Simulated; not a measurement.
The system is NaNiO2.

```xyz
4
Lattice="2.6650 -1.4300 0.0000 2.6650 1.4300 0.0000 -1.9577 0.0000 5.2360" Properties=species:S:1:pos:R:3 pbc="T T T"
Ni    0.0000    0.0000    0.0000
Na    1.6862    0.0000    2.6180
O     3.4469    0.0000    1.0734
O    -0.0746    0.0000    4.1626
```

Base run:

* Program: an electronic-structure code
* Functional: LDA
* Potentials or basis: all-electron LAPW, scalar-relativistic
* Cutoff: 404 eV (chosen from the basis error)
* Basis error allowed: 0.002 eV/atom
* k mesh: 11 × 11 × 5
* Occupations: fermi-dirac, width 0.05 eV
* Spin: collinear spin, ferromagnetic start
* Starting moments: [1.0, 0.0, 0.0, 0.0] μB

Its results: pressure -13.1 GPa; net moment 1.00 μB per cell; site moments Ni +0.70; Na +0.01; O +0.13 μB; largest force 1.435 eV/Å.

Q: The run is repeated on the same cell with these changes: functional from LDA to PBEsol. What comes out?

A: Pressure -6.8 GPa; net moment 1.00 μB per cell; site moments Ni +0.74; Na +0.00; O +0.11 μB; largest force 1.238 eV/Å.

PBEsol binds less tightly than LDA, so the same cell stands under more pressure.

Caveats: a cell with one magnetic atom can't hold antiferromagnetic order, which such compounds often take; forces of over 1 eV/Å show positions far from the minimum, so gaps and moduli don't describe the material at rest.

Wall times with 4 atoms in the input: LDA band structure, 2.6 min; PBEsol band structure, 2.8 min. They ran on 4 threads of AMD EPYC 7571. Launch command: `dft run input.yaml --threads 4 --pin off --max-ram 12288MiB --backend cpu --events-out ev --progress --plain --runs-dir out`. The times give a sense of scale, and aren't a controlled comparison. The hosts were shared with other jobs. The program was a development build.
